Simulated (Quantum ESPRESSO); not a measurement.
TlI:

```
Tl I
1.0
     4.19800    0.00000    0.00000
     0.00000    4.19800    0.00000
     0.00000    0.00000    4.19800
Tl I
1 1
Cartesian
  0.0000 0.0000 0.0000
  2.0990 2.0990 2.0990
```

Base run:

```yaml
Program: Quantum ESPRESSO 7.5
Functional: LDA
Potentials_or_basis: GBRV 1.5 LDA
Cutoff: 612 eV
Density_cutoff: 4898 eV
k_mesh: 6 × 6 × 6
Occupations: fermi-dirac, width 0.05 eV
Spin: no spin polarisation
```

Its results: band gap on the k mesh 1.46 eV, indirect (least direct gap 1.81 eV); pressure -2.3 GPa.

Task: The run is repeated on the same cell with these changes: functional from LDA to PBEsol; potentials or basis from GBRV 1.5 LDA to GBRV 1.5 PBEsol. What comes out?

Result: Band gap on the k mesh 1.52 eV, indirect (least direct gap 1.87 eV); pressure -1.0 GPa.

Caveats: some levels on the path didn't converge; spin-orbit coupling is left out, which as a rule narrows the gap of such compounds by several tenths of an eV.

Wall time of the runs with 2 atoms in the input: PBEsol band structure, 32 s; LDA band structure, 33 s. They ran on 2 MPI ranks of Intel Xeon Platinum 8488C (Sapphire Rapids). This isn't a like-for-like benchmark. The hosts were shared, so the times are rough.
